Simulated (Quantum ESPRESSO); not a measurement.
# Na in Quantum ESPRESSO: the effect of target pressure

The system is Na.

```
Na
1.0
    -2.14100    2.14100    2.14100
     2.14100   -2.14100    2.14100
     2.14100    2.14100   -2.14100
Na
1
Direct
  0.00000 0.00000 0.00000
```

Alike in all runs:

```yaml
Program: Quantum ESPRESSO 7.5
Task: relaxation of cell and atoms
Functional: PBEsol
Potentials_or_basis: SSSP 1.3 efficiency PBE
Cutoff: 857 eV
Density_cutoff: 6884 eV
k_mesh: 9 × 9 × 9
Occupations: fermi-dirac, width 0.05 eV
Spin: no spin polarisation
```

Each run relaxes the cell or the atoms first.

```csv
target pressure,relaxed volume (Å³/atom)
0 GPa,36.10
2 GPa,30.18
5 GPa,25.84
10 GPa,21.98
20 GPa,?
30 GPa,15.99
```

What does the run with target pressure 20 GPa give?

Relaxed volume 18.11 Å³/atom.

Worked out: A parabola through the other rows of the relaxed volume, of slope -0.245 Å³/atom per GPa there, gives 14.74 Å³/atom, against the run's 18.11.

Caveats: the potentials were made for another functional, which shifts forces and pressure; the volume moved by over 15 % at a fixed basis, so the end points are rough (some runs).

Timing: 6 timed runs behind this (PBEsol cell relaxation) needed 73 to 97 s of wall time each (median 86 s), on one thread of Arm Neoverse V2. Launch command: `OMP_NUM_THREADS=1 pw.x -in pw.in > pw.out`. The hosts were shared, so the times are rough.
